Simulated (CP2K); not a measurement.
**Al2O3 in CP2K: the effect of functional**

Al2O3:

```xyz
10
Lattice="5.0680 0.0000 0.0000 2.5941 4.6829 0.0000 -1.7791 -1.2736 4.4353" Properties=species:S:1:pos:R:3 pbc="T T T"
Al   -0.0720    0.5786    2.7236
Al    5.8854    3.0607    1.5663
Al    1.3221    0.1641    0.4010
Al    4.4686    2.7630    3.9642
O     1.3099    1.3526    1.5274
O     7.1303    4.1677    1.0009
O     5.1562    3.6218    0.8063
O     4.4246    2.1499    2.9521
O     3.7354   -0.6399    3.4315
O     1.1226   -0.1721    3.8033
```

The cell comes from a database or a generator and needn't be the stable form of this composition.

The cell isn't the ideal one: all atoms moved at random.

Alike in all runs:

| Quantity | Value |
| --- | --- |
| Program | CP2K 2026.2 |
| Task | atomic charges |
| Potentials or basis | POTENTIAL_UZH Al GTH-PBE-q3, O GTH-PBE-q6; DZVP-MOLOPT-PBE-GTH basis |
| Density cutoff | 11565 eV |
| k mesh | 5 × 5 × 5 |
| Occupations | fermi-dirac, width 0.05 eV |
| Spin | no spin polarisation |

```csv
functional,gap on the mesh (eV),pressure (GPa),largest force (eV/Å)
PBE,?,?,?
LDA,3.11,78.6,56.15
PBEsol,3.20,79.0,55.82
vdW-DF2,3.45,80.7,54.96
RPBE,3.49,80.7,55.31
revPBE,3.46,80.4,55.35
TPSS,3.55,78.3,55.47
```

Problem. What does the run with functional PBE give?

Solution. gap on the mesh 3.34 eV; pressure 79.8 GPa; largest force 55.48 eV/Å.

Caveats: the cell as given lies far from equilibrium; the basis of atomic orbitals isn't converged, which shifts pressures, moduli and gaps; the potentials were made for another functional, which shifts forces and pressure (some runs); forces of over 1 eV/Å show positions far from the minimum, so gaps and moduli don't describe the material at rest (some runs); an odd mesh through Γ misses points on the zone boundary, where band edges often lie (some runs).

Cost: 7 timed runs behind this (inputs of 10 atoms) needed 2.4 to 6 min of wall time each (median 2.5 min), on one thread of Arm Neoverse V1. Launch command: `OMP_NUM_THREADS=1 cp2k.psmp -i al2o3_charges.inp -o al2o3_charges.out`. The hosts were shared, so the times are rough.
